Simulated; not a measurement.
## LiCaAlF6: gradients before and after relaxing the atoms

Start: a structure deposited in the COD.

Space group P-31c (No. 163); a = 5.0080, c = 9.6420 Å, γ = 120.00°.

| site | Wyckoff | site symmetry | x | y | z |
| --- | --- | --- | --- | --- | --- |
| Li | 2c | 3.2 | 0.3333 | 0.6667 | 0.2500 |
| Ca | 2b | -3.. | 0.0000 | 0.0000 | 0.0000 |
| Al | 2d | 3.2 | 0.6667 | 0.3333 | 0.2500 |
| F | 12i | 1 | 0.3768 | 0.0310 | 0.1434 |

One atom of each set is listed.

The numbers come from a DFT calculation (PBE, plane waves and PAW, scalar-relativistic, 420 eV cutoff, Γ-centred 6×6×3 k-points, Fermi–Dirac smearing 0.02 eV).

The largest force at the start is 0.36 eV/Å. Relaxing the ions at fixed cell moves them by 0.019 Å at most (atom 11, F) and 0.015 Å rms. End positions:

Li (0.3333, 0.6667, 0.2500)
Ca (0.0000, 0.0000, 0.0000)
Al (0.6667, 0.3333, 0.2500)
F (0.3750, 0.0275, 0.1423)

| site | moved (Å) | first shell before | first shell after | V_zz before (10²¹ V/m²) | η before |
| --- | --- | --- | --- | --- | --- |
| Ca | 0.000 | 6 F at 2.28 Å | 6 F at 2.27 Å | -1.04 | 0.00 |
| Al | 0.000 | 6 F at 1.81 Å | 6 F at 1.82 Å | 0.095 | 0.00 |
| F | 0.019 | 1 Al at 1.81 Å, 1 Li at 2.01 Å, 1 Ca at 2.28 Å | 1 Al at 1.82 Å, 1 Li at 2.00 Å, 1 Ca at 2.27 Å | 6.14 | 0.50 |

**Question.** How do the gradients change?

**Answer.** 

| site | V_zz after | η after | change of V_zz |
| --- | --- | --- | --- |
| Ca | -0.96 | 0.00 | +0.08 |
| Al | 0.085 | 0.00 | -0.01 |
| F | 6.33 | 0.47 | +0.19 |

The largest change of V_zz is on F, from 6.14 to 6.33. In per cent, |V_zz| changes by -8 on Ca, +3 on F (all sites that start above 0.5). Sites with |V_zz| of 0.02 or less aren't listed.

Of two timed runs behind this (inputs of 18 atoms), the shorter took 25 s of wall time and the longer 53 s, on one thread of Arm Neoverse V2. Launch command: `dft run input.yaml --threads 1 --pin off --max-ram 2560MiB --backend cpu --events-out ev --progress --plain --runs-dir out`. The hosts were shared, and the program was a development build.
